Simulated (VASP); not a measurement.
# SiO2 (P3_221) in VASP: settings compared, part 2 of 2

VASP 6.6.1. The steps go on from the part before.

### Step 3. Relaxation of cell and atoms, PBE

The input, INCAR:

```
SYSTEM = SiO2
ALGO = Normal
EDIFF = 1E-6
EDIFFG = -0.01
ENCUT = 600
GGA = PE
IBRION = 2
ISIF = 3
ISMEAR = -1
LASPH = .TRUE.
LCHARG = .FALSE.
LREAL = .FALSE.
LWAVE = .FALSE.
NELM = 60
NSW = 40
PREC = Accurate
PSTRESS = 0
SIGMA = 0.05
```

The input, KPOINTS:

```
k-points
0
G
  5 5 4
  0 0 0
```

The input, POSCAR:

```
SiO2
1.0
    4.9165578074      0.0000000000      0.0000000000
   -2.4582789037      4.2578639604      0.0000000000
    0.0000000000      0.0000000000      5.4316252501
Si O
3 6
Direct
    0.4687982300      0.0000000000      0.6666666667
    0.5312017700      0.5312017700      0.0000000000
    0.0000000000      0.4687982300      0.3333333333
    0.7314397900      0.1445383600      0.4521804000
    0.8554616400      0.5869014300      0.1188470667
    0.4130985700      0.2685602100      0.7855137333
    0.2685602100      0.4130985700      0.2144862667
    0.5869014300      0.8554616400      0.8811529333
    0.1445383600      0.7314397900      0.5478196000
```

Potentials or basis: VASP PAW PBE potentials, release 64 (Si, O).

Started as:

```sh
$ cat potpaw_PBE.64/Si/POTCAR potpaw_PBE.64/O/POTCAR > POTCAR
$ mpirun -np 1 vasp_std > vasp.out
```

OUTCAR:

```text
SYSTEM = SiO2
   EDIFF = 1E-6
   EDIFFG = -0.01
   ENCUT = 600
   GGA = PE
   IBRION = 2
   ISIF = 3
   ISMEAR = -1
   LASPH = .TRUE.
   LREAL = .FALSE.
   NELM = 60
   NSW = 40
   PREC = Accurate
   PSTRESS = 0

 ion  position               nearest neighbor table
   1  0.469  0.000  0.667-   6 1.61   9 1.61   8 1.62   4 1.62   2 3.06   2 3.06   3 3.06   3 3.06

   2  0.531  0.531  0.000-   5 1.61   8 1.61   7 1.62   6 1.62   3 3.06   3 3.06   1 3.06   1 3.06

   3  0.000  0.469  0.333-   7 1.61   4 1.61   5 1.62   9 1.62   2 3.06   2 3.06   1 3.06   1 3.06

   4  0.731  0.145  0.452-   3 1.61   1 1.62
   5  0.855  0.587  0.119-   2 1.61   3 1.62
   6  0.413  0.269  0.786-   1 1.61   2 1.62
   7  0.269  0.413  0.214-   3 1.61   2 1.62
   8  0.587  0.855  0.881-   2 1.61   1 1.62
   9  0.145  0.731  0.548-   1 1.61   3 1.62

  LATTYP: Found a hexagonal cell.
 ALAT       =     4.9165578074
 C/A-ratio  =     1.1047617994

  Lattice vectors:

 A1 = (   4.9165578074,   0.0000000000,   0.0000000000)
 A2 = (  -2.4582789037,   4.2578639604,   0.0000000000)
 A3 = (   0.0000000000,   0.0000000000,   5.4316252501)

Analysis of symmetry for initial positions (statically):
=====================================================================
 Subroutine PRICEL returns:
 Original cell was already a primitive cell.

 Routine SETGRP: Setting up the symmetry group for a
 hexagonal supercell.
[... 187 lines left out ...]
  external PRESSURE =      54.4864435 kB  Pullay stress =       0.0000000 kB
[... 110 lines left out ...]
  FREE ENERGIE OF THE ION-ELECTRON SYSTEM (eV)
  ---------------------------------------------------
  free  energy   TOTEN  =       -71.1387115719 eV

  energy  without entropy=      -71.1387115719  energy(sigma->0) =      -71.13871157

 E-fermi :   2.0624     XC(G=0):  -9.0788

 val. band max:        0.8488834123   @ k =   0.4000   0.2000   0.0000
 cond. band min:       6.5970602120   @ k =   0.0000   0.0000   0.0000
 fundamental gap:      5.7481767997
 Fermi energy:         2.0624405006

 k-point     1 :       0.0000    0.0000    0.0000
  band No.  band energies     occupation
      1     -18.3953      2.00000
      2     -16.9363      2.00000
      3     -16.9363      2.00000
      4     -16.3077      2.00000
      5     -16.2892      2.00000
      6     -16.2892      2.00000
[... 533 lines left out ...]
     28      10.5753      0.00000
     29      10.7435      0.00000

[... ionic steps 4 to 23 ...]

--------------------------------------- Ionic step       24  -------------------------------------------

 number of electron      47.9999994 magnetization

------------------------ aborting loop because EDIFF is reached ----------------------------------------
[... 81 lines left out ...]
--------------------------------------- Ionic step       26  -------------------------------------------

 number of electron      47.9999995 magnetization

 Free energy of the ion-electron system (eV)
  ---------------------------------------------------
  ext. energy  EPLUGINS =         0.00000000
  ---------------------------------------------------
  free energy    TOTEN  =       -71.15241562 eV

  energy without entropy =      -71.15241562  energy(sigma->0) =      -71.15241562

 E-fermi :   1.8489     XC(G=0):  -8.8973

 val. band max:        0.6265970012   @ k =   0.4000   0.2000   0.0000
 cond. band min:       6.3185882610   @ k =   0.0000   0.0000   0.0000
 fundamental gap:      5.6919912598
 Fermi energy:         1.8488594283

 k-point     1 :       0.0000    0.0000    0.0000
  band No.  band energies     occupation
      1     -18.6136      2.00000
      2     -17.1738      2.00000
      3     -17.1738      2.00000
      4     -16.5772      2.00000
      5     -16.5379      2.00000
      6     -16.5379      2.00000
[... 569 lines left out ...]
  FREE ENERGIE OF THE ION-ELECTRON SYSTEM (eV)
  ---------------------------------------------------
  free  energy   TOTEN  =       -71.1524156204 eV

  energy  without entropy=      -71.1524156204  energy(sigma->0) =      -71.15241562

 reached required accuracy - stopping structural energy minimisation
```

OSZICAR:

```text
N       E                     dE             d eps       ncg     rms          rms(c)
DAV:   1     0.337126826598E+03    0.33713E+03   -0.27719E+04   986   0.171E+03
DAV:   2    -0.587715270972E+02   -0.39590E+03   -0.38581E+03  1305   0.364E+02
DAV:   3    -0.802789716792E+02   -0.21507E+02   -0.21443E+02  1151   0.941E+01
[... 195 lines left out ...]
DAV:   1    -0.711525309719E+02   -0.17641E-03   -0.86092E-02   986   0.207E+00    0.119E-01
DAV:   2    -0.711524510837E+02    0.79888E-04   -0.21171E-03  1141   0.303E-01    0.407E-02
DAV:   3    -0.711524227082E+02    0.28376E-04   -0.78404E-05  1131   0.596E-02    0.176E-02
DAV:   4    -0.711524163197E+02    0.63884E-05   -0.17004E-05  1141   0.297E-02    0.591E-03
DAV:   5    -0.711524156204E+02    0.69935E-06   -0.27284E-06   812   0.116E-02
  26 F= -.71152416E+02 E0= -.71152416E+02  d E =-.619716E-04
```

CONTCAR:

```text
SiO2
   1.00000000000000
     5.0203024310517490   -0.0000000000000000    0.0000000000000000
    -2.5101512155258745    4.3477094399895488    0.0000000000000000
    -0.0000000000000000   -0.0000000000000000    5.5095191787247471
  Si              O
     3     6
Direct
     0.4763049336888715    0.0000000000000000    0.6666666667000030
     0.5236950663111287    0.5236950663111288    0.0000000000000000
     0.9999999999999999    0.4763049336888711    0.3333333332999970
     0.7441016744586426    0.1588087823660838    0.4613333340047453
     0.8411912176339152    0.5852928920925520    0.1280000007047413
     0.4147071079074490    0.2558983255413573    0.7946666673047426
     0.2558983255413566    0.4147071079074482    0.2053333326952576
     0.5852928920925518    0.8411912176339160    0.8719999992952586
     0.1588087823660845    0.7441016744586428    0.5386666659952545

  0.00000000E+00  0.00000000E+00  0.00000000E+00
  0.00000000E+00  0.00000000E+00  0.00000000E+00
  0.00000000E+00  0.00000000E+00  0.00000000E+00
  0.00000000E+00  0.00000000E+00  0.00000000E+00
  0.00000000E+00  0.00000000E+00  0.00000000E+00
  0.00000000E+00  0.00000000E+00  0.00000000E+00
  0.00000000E+00  0.00000000E+00  0.00000000E+00
  0.00000000E+00  0.00000000E+00  0.00000000E+00
  0.00000000E+00  0.00000000E+00  0.00000000E+00
```

Wall time 27 min (1 thread of AMD EPYC, shared host); peak memory 0.25 GiB.

Results:

```
Free energy                            : -71.1524 eV
Relaxed volume                         : 13.36 Å³/atom
Relaxed cell                           : a = 5.020 Å, b = 5.020 Å, c = 5.510 Å, α = 90.00°, β = 90.00°, γ = 120.00°
Space group after relaxing (to 0.05 Å) : P3_221 (No. 154)
Energy gained by relaxing              : 7.4 meV/atom
Ionic steps                            : 26
Pressure after relaxing                : 0.0 GPa
Largest force after relaxing           : 0.008 eV/Å
Band gap on the k mesh                 : 5.69 eV, indirect (least direct gap 6.02 eV)
```

Forces in eV/Å, atoms in the order of the input:
```
Si   0.008  0.000  0.000
Si  -0.004 -0.007  0.000
Si  -0.004  0.007  0.000
O   -0.002 -0.004  0.002
O    0.005  0.000  0.002
O   -0.003  0.004  0.002
O    0.005  0.000 -0.002
O   -0.002  0.004 -0.002
O   -0.003 -0.004 -0.002
```

The path:
| step | energy change (eV) | largest force (eV/Å) | pressure (GPa) | volume (Å³) |
| --- | --- | --- | --- | --- |
| 1 | 0.0000 | 0.2753 | 5.45 | 113.71 |
| 2 | 0.0512 | 0.4903 | -6.62 | 120.92 |
| 3 | -0.0527 | 0.0635 | 0.05 | 116.63 |
| 4 | -0.0527 | 0.0577 | 0.14 | 116.57 |
| 5 | -0.0537 | 0.0455 | 0.14 | 116.71 |
| 6 | -0.0555 | 0.0880 | 0.09 | 117.08 |
| 7 | -0.0554 | 0.1886 | 0.00 | 117.81 |
| 8 | -0.0561 | 0.1341 | 0.05 | 117.42 |
| 9 | -0.0564 | 0.1176 | 0.05 | 117.46 |
| 10 | -0.0572 | 0.0724 | 0.01 | 117.60 |
| 11 | -0.0576 | 0.0762 | -0.04 | 117.88 |
| 12 | -0.0576 | 0.0651 | -0.02 | 117.82 |
| 13 | -0.0578 | 0.0637 | -0.02 | 117.83 |
| 14 | -0.0582 | 0.0610 | -0.01 | 117.88 |
| 15 | -0.0591 | 0.0552 | 0.00 | 117.98 |
| 16 | -0.0606 | 0.0448 | 0.01 | 118.18 |
| 17 | -0.0628 | 0.0276 | 0.02 | 118.58 |
| 18 | -0.0641 | 0.0470 | 0.02 | 119.39 |
| 19 | -0.0649 | 0.0722 | 0.06 | 119.63 |
| 20 | -0.0649 | 0.0792 | 0.08 | 119.65 |
| 21 | -0.0655 | 0.0552 | 0.07 | 119.76 |
| 22 | -0.0661 | 0.0198 | 0.07 | 119.93 |
| 23 | -0.0663 | 0.0496 | 0.06 | 120.27 |
| 24 | -0.0663 | 0.0245 | 0.07 | 120.15 |
| 25 | -0.0663 | 0.0268 | 0.07 | 120.16 |
| 26 | -0.0664 | 0.0080 | 0.01 | 120.26 |

Final structure:
```
CELL_PARAMETERS angstrom
5.02030 0.00000 0.00000
-2.51015 4.34771 0.00000
0.00000 0.00000 5.50952
ATOMIC_POSITIONS crystal
Si 0.47630 0.00000 0.66667
Si 0.52370 0.52370 0.00000
Si 0.00000 0.47630 0.33333
O 0.74410 0.15881 0.46133
O 0.84119 0.58529 0.12800
O 0.41471 0.25590 0.79467
O 0.25590 0.41471 0.20533
O 0.58529 0.84119 0.87200
O 0.15881 0.74410 0.53867
```

Caveat: an odd mesh through Γ misses points on the zone boundary, where band edges often lie. Expect the measured gap to be larger: semilocal functionals such as PBE lack the derivative discontinuity.

### Step 4. The reference run

An earlier run on the cell as given: functional PBE; potentials or basis VASP PAW PBE potentials, release 64 (Si, O); cutoff 520 eV; k mesh 6 × 6 × 5; occupations fermi-dirac, width 0.05 eV; no spin polarisation.

- Pressure: 5.7 GPa
- Largest force: 0.280 eV/Å
- Band gap on the k mesh: 5.95 eV, indirect (least direct gap 6.25 eV)

### Step 5. Summary

```tsv
task	level	potentials or basis	cell	k mesh	cutoff (eV)	smearing	gap on the mesh (eV)	pressure (GPa)	largest force (eV/Å)
electron localisation function	LDA	VASP PAW LDA potentials, release 64 (Si, O)	as given	5 × 5 × 4	520	gaussian 0.02 eV	5.72	-1.3	0.03
relaxation of cell and atoms	PBE	VASP PAW PBE potentials, release 64 (Si, O)	relaxed	5 × 5 × 4	600	fermi-dirac 0.05 eV	5.69	0.0	0.01
single point	PBE	VASP PAW PBE potentials, release 64 (Si, O)	as given	6 × 6 × 5	520	fermi-dirac 0.05 eV	5.95	5.7	0.28
```

Alike in all rows: no spin polarisation.

Caveats: an odd mesh through Γ misses points on the zone boundary, where band edges often lie.

Total energies depend on the potentials used, so only differences within one code and one set of settings carry meaning.
